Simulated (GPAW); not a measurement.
Set up this calculation in GPAW 26.7.0, as an ASE script.

```yaml
Task: relaxation of cell and atoms
Functional: rSCAN
Dispersion: D3(BJ)
Potentials_or_basis: GPAW PAW data sets (gpaw-data 1.2.1)
Cutoff: 800 eV
Basis: pw
k_mesh: 4 × 4 × 4
Occupations: fermi-dirac, width 0.05 eV
Spin: no spin polarisation
Target_pressure: 20 GPa
Maxiter: 150
Optimizer: BFGS
Fmax: 0.02 eV/Å
Max_steps: 100
Target_pressure: 20 GPa
```

The structure of BaTiO3 lies in POSCAR:

```
BaTiO3
1.0
    3.9998000000      0.0000000000      0.0000000000
    0.0000000000      3.9998000000      0.0000000000
    0.0000000000      0.0000000000      4.0180000000
Ba Ti O
1 1 3
Direct
    0.0000000000      0.0000000000      0.0000000000
    0.5000000000      0.5000000000      0.4900000000
    0.0000000000      0.5000000000      0.5170000000
    0.5000000000      0.0000000000      0.5170000000
    0.5000000000      0.5000000000      0.0190000000
```

The input as run:

run.py

```python
from ase.calculators.mixing import SumCalculator
from ase.filters import FrechetCellFilter
from ase.io import read, write
from ase.optimize import BFGS
from ase.units import GPa
from dftd3.ase import DFTD3
from gpaw import GPAW, PW

atoms = read('POSCAR')

calc = GPAW(mode=PW(800),
            xc='MGGA_X_RSCAN+MGGA_C_RSCAN',
            kpts={'size': (4, 4, 4), 'gamma': True},
            occupations={'name': 'fermi-dirac', 'width': 0.05},
            nbands=36,
            convergence={'density': 1e-05, 'energy': 1e-05},
            maxiter=150,
            txt='gpaw.txt')
atoms.calc = SumCalculator([calc, DFTD3(method='rscan', damping='d3bj')])
opt = BFGS(FrechetCellFilter(atoms, scalar_pressure=20 * GPa), trajectory='relax.traj', logfile='-')
done = opt.run(fmax=0.02, steps=100)
calc.write('gs.gpw')
write('result.traj', atoms)
print('Converged:', done)
print('Cell:', atoms.cell.cellpar().round(4))
print('Volume:', round(atoms.get_volume(), 4))
print(atoms.get_scaled_positions().round(5))
```

Potentials or basis: GPAW PAW data sets (gpaw-data 1.2.1), pw.

Launch:

```console
$ OMP_NUM_THREADS=1 python run.py
```

It gave:

```
Relaxed volume                                         : 11.59 Å³/atom
Relaxed cell                                           : a = 3.870 Å, b = 3.870 Å, c = 3.869 Å, α = 90.00°, β = 90.00°, γ = 90.00°
Space group after relaxing (to 0.05 Å)                 : Pm-3m (No. 221)
Energy change on relaxing (the enthalpy is what falls) : +65.6 meV/atom
Ionic steps                                            : 15
Pressure after relaxing                                : 20.0 GPa
Largest force after relaxing                           : 0.009 eV/Å
Band gap on the k mesh                                 : 2.35 eV, indirect (least direct gap 2.37 eV)
Dispersion energy per atom                             : -0.176 eV
```

Caveat: the k mesh is coarse; the real-space grid changes only in steps as the cell moves; the PAW data sets were made with another functional, which shifts forces and pressure a little; spin-orbit coupling is left out, which moves the levels of the heavy elements.

Run time: 29 min on 1 thread of Arm Neoverse V2, with other jobs on the host, peak memory 3.1 GiB.
